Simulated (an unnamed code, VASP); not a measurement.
# Cross-check of Al31SiO48 (Si_Al) between VASP and the unnamed code, part 2 of 2

Aim: how closely do two programs agree when they are given the same cell, functional and k mesh? Of the first pair: The structure shown is the start of the unnamed-code relaxation below; VASP solves that cell, so the two are compared at the walk's first step.

VASP 6.6.1 and the unnamed code.

So far. Step 3 (VASP: single point, HSE06, start cell, pair 1): The run ends at a pressure of 3.54 GPa, with forces up to 0.12 eV/Å.

### Step 6. VASP: single point, HSE06, relaxed atoms in a fixed cell, pair 2

Level of this step: HSE06; plane waves and PAW (Al, Si, O) (VASP).

The same cell, functional and mesh now go to VASP, with its own data sets.

The run reads the wave functions of an earlier VASP run, which isn't shown here.

Input file INCAR:

```
SYSTEM = Al31SiO48
PREC = Accurate
ENCUT = 520
EDIFF = 1E-06
NELM = 100
ISMEAR = 0
SIGMA = 0.01
LREAL = Auto
ALGO = Normal
LHFCALC = .TRUE.
AEXX = 0.25
GGA = PE
HFSCREEN = 0.208
LASPH = .TRUE.
NELECT = 386
NBANDS = 249
PRECFOCK = Fast
LORBIT = 11
LWAVE = .FALSE.
LCHARG = .FALSE.
ISIF = 2
```

Input file POSCAR:

```
Al31SiO48
1.0
    4.7733053274      2.7558691157      8.6752450800
   -4.7733053274      2.7558691157      8.6752450800
    0.0000000000     -5.5117382314      8.6752450800
Al Si O
31 1 48
Direct
    0.3284434040      0.3278885109      0.3290421469
    0.0743018736      0.0736165612      0.0749048129
    0.1760370880      0.1752696250      0.1767208229
    0.3226098570      0.3211441778      0.8306529736
    0.4242944886      0.4268598665      0.9286867215
    0.0765927609      0.0726578211      0.5751347624
    0.1760744111      0.1742640287      0.6771706133
    0.3220713154      0.8290168274      0.3232219541
    0.4275535405      0.9273986668      0.4248670674
    0.0733785247      0.5738430152      0.0771883157
    0.1749643892      0.6758770038      0.1766444588
    0.3242172096      0.8230367107      0.8250096037
    0.4272040589      0.9252274330      0.9258146099
    0.0734045943      0.5721444197      0.5748881504
    0.1726072391      0.6741778284      0.6814052605
    0.8298943970      0.3220386628      0.3224764770
    0.9281051453      0.4236034409      0.4281316889
    0.5745650158      0.0759181067      0.0739800369
    0.6765736253      0.1753547753      0.1755928668
    0.8244144295      0.3234738340      0.8243797525
    0.9251662967      0.4265019851      0.9265479206
    0.5744660429      0.0722831741      0.5736685931
    0.6807660574      0.1718471792      0.6756864073
    0.8237527968      0.8236837560      0.3248022248
    0.9260783274      0.9243546549      0.4277515060
    0.5729327077      0.5737143939      0.0739492200
    0.6750218916      0.6802243310      0.1730368217
    0.8240363718      0.8232819377      0.8244200142
    0.9260350836      0.9253110962      0.9266200140
    0.5734294702      0.5727192478      0.5739939427
    0.6758772375      0.6750708612      0.6764628115
    0.4380175580      0.4361590950      0.4385562106
    0.2225742447      0.0277429449      0.3751101651
    0.4726605112      0.1259697930      0.2774139169
    0.0285394589      0.3737448502      0.2231889833
    0.3744769521      0.2218370105      0.0291480805
    0.1266383022      0.2759981838      0.4733021322
    0.2767845525      0.4719889202      0.1271840471
    0.2215566392      0.0274149753      0.8762055062
    0.4720109994      0.1249280180      0.7780279884
    0.0260676709      0.3734487477      0.7239513784
    0.3761216327      0.2064281869      0.5329619283
    0.1225223296      0.2774393010      0.9763063698
    0.2525240240      0.4729647353      0.6533794521
    0.2067354127      0.5315774423      0.3766307898
    0.4742680727      0.6521025998      0.2526701886
    0.0281044760      0.8749277747      0.2221250567
    0.3741929866      0.7226428187      0.0266516288
    0.1257745274      0.7765701494      0.4725423181
    0.2781571098      0.9749169405      0.1231899781
    0.2213438940      0.5290701703      0.8801637036
    0.4720793806      0.6239122392      0.7782864678
    0.0284217992      0.8742398429      0.7232775655
    0.3745567123      0.7194522686      0.5279358603
    0.1240373674      0.7786649425      0.9733666825
    0.2774563772      0.9665251118      0.6269975410
    0.7233349484      0.0253576033      0.3748201751
    0.9755070710      0.1218666222      0.2788830121
    0.5323774872      0.3753037494      0.2076858221
    0.8756264139      0.2208038441      0.0287156207
    0.6521074346      0.2521495232      0.4745428549
    0.7775018006      0.4712411909      0.1262267082
    0.7227736480      0.0276982409      0.8755461112
    0.9727893520      0.1233088927      0.7799359093
    0.5273538224      0.3738003074      0.7208187312
    0.8794610281      0.2206279101      0.5303659597
    0.6264057246      0.2767177961      0.9678096582
    0.7777178826      0.4713327809      0.6252281485
    0.7202270799      0.5266264363      0.3751029039
    0.9671296135      0.6257484864      0.2779557816
    0.5298450516      0.8789170723      0.2219178239
    0.8750084432      0.7220579434      0.0289178695
    0.6246335605      0.7769841336      0.4726703290
    0.7793620587      0.9721043878      0.1246250137
    0.7217288714      0.5274194865      0.8745629654
    0.9644479828      0.6272403618      0.7825386228
    0.5281623296      0.8731675806      0.7223391498
    0.8739355211      0.7210254346      0.5287561524
    0.6280810362      0.7814189827      0.9647238421
    0.7820040339      0.9638772582      0.6283788578
```

Input file KPOINTS:

```
Automatic mesh
0
Gamma
1 1 1
0 0 0
```

The projector-augmented-wave data sets are Al, Si and O (PBE family, release 64).

The run is started by

```bash
$ export OMP_NUM_THREADS=3
$ mpirun -np 1 vasp_gam
```

Output:

```text
[... set-up lines as in an earlier step ...]
 entering main loop
       N       E                     dE             d eps       ncg     rms          rms(c)
DAV:   1    -0.707467608629E+03   -0.70747E+03   -0.17382E+01   604   0.869E+00    0.389E+01
DAV:   2    -0.707593892726E+03   -0.12628E+00   -0.49801E-01   628   0.151E+00    0.288E+01
DAV:   3    -0.707563795043E+03    0.30098E-01   -0.29799E-02   572   0.367E-01    0.182E+01
DAV:   4    -0.707555207832E+03    0.85872E-02   -0.58461E-03   572   0.156E-01    0.110E+01
[...]
DAV:  10    -0.707550780252E+03    0.80076E-05   -0.44010E-06   516   0.562E-03    0.423E-01
DAV:  11    -0.707550778730E+03    0.15225E-05   -0.18238E-06   380   0.395E-03    0.247E-01
DAV:  12    -0.707550778998E+03   -0.26882E-06   -0.82127E-07   340   0.274E-03
   1 F= -.70755078E+03 E0= -.70755078E+03  d E =-.115646E-31
```

From OUTCAR (step 6):

```text
  FREE ENERGIE OF THE ION-ELECTRON SYSTEM (eV)
  ---------------------------------------------------
  free  energy   TOTEN  =      -707.5507789984 eV

  energy  without entropy=     -707.5507789984  energy(sigma->0) =     -707.55077900
```

The run ends at a pressure of 3.54 GPa, with forces up to 0.034 eV/Å.

### Step 7. Comparison

Compared:

| quantity | unnamed code | VASP | difference |
| --- | --- | --- | --- |
| gap on the k mesh (eV) | 3.476 | 3.477 | -0.001 |

The largest component of a force difference here is 30 meV/Å. A gap on the mesh is an upper bound, since the band edges may lie between its points. VASP's last cycles still show a density residual of 2e-02, so its state may not be settled. The cell carries a charge of -1 e against a uniform background, so its pressure also hangs on how the neutralising background is counted, and in a defect's cell a gap may be the spacing between its levels.

### Step 8. Outcome

```
r.m.s. force difference (single point, HSE06, start cell, pair 1)                            : 11 meV/Å
difference in gap on the k mesh (single point, HSE06, relaxed atoms in a fixed cell, pair 2) : -9.5e-4 eV
r.m.s. force difference (single point, HSE06, relaxed atoms in a fixed cell, pair 2)         : 11 meV/Å
```

In words: The r.m.s. force difference is 11 meV/Å (single point, HSE06, start cell, pair 1), within the 12 meV/Å picked in this series as the mark of a large difference. How closely two codes agree says nothing of how well the functional describes the real material.

[Lines on the potential files, build, host, timing and source positions are cut from VASP's logs without a mark.]

[Logs are printed without paths, hosts, clocks, repeated set-up lines and the standing remarks that a program may print on its own settings, such as how far it seeks lower states.]

[Hosts, paths, dates, database ids (printed as entryN), source tags and the programs' standing remarks are cut or masked in the printed files.]

[VASP runs that did not converge can be left out without a line of their own.]
